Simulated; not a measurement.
## Li2Se: the effect of functional

The system is Li2Se.

```xyz
3
Lattice="0.0000 2.9823 2.9823 2.9823 0.0000 2.9823 2.9823 2.9823 0.0000" Properties=species:S:1:pos:R:3 pbc="T T T"
Se    0.0000    0.0000    0.0000
Li    4.4735    4.4735    4.4735
Li    1.4912    1.4912    1.4912
```

The cell isn't the ideal one: volume scaled by 0.98.

Alike in all runs:

| Quantity | Value |
| --- | --- |
| Program | unnamed code |
| Task | single point |
| Potentials or basis | all-electron LAPW, scalar-relativistic |
| Basis error allowed | 0.002 eV/atom |
| k mesh | 8 × 8 × 8 |
| Occupations | fermi-dirac, width 0.05 eV |
| Spin | no spin polarisation |

```csv
functional,cutoff,gap on the mesh (eV),pressure (GPa)
LDA,154 eV (chosen from the basis error),2.80,-2.0
PBEsol,153 eV (chosen from the basis error),?,?
r2SCAN,153 eV (chosen from the basis error),3.47,0.4
```

Q: What does the run with functional PBEsol give?

A: gap on the mesh 2.82 eV; pressure -0.3 GPa.

A k mesh can miss the band edges.

Timing: 3 timed runs behind this (inputs of 3 atoms) took 1.9 to 2.8 s of wall time each, on 2 threads of Arm Neoverse V1 or Arm Neoverse V2. The hosts were shared, and the program was a development build.
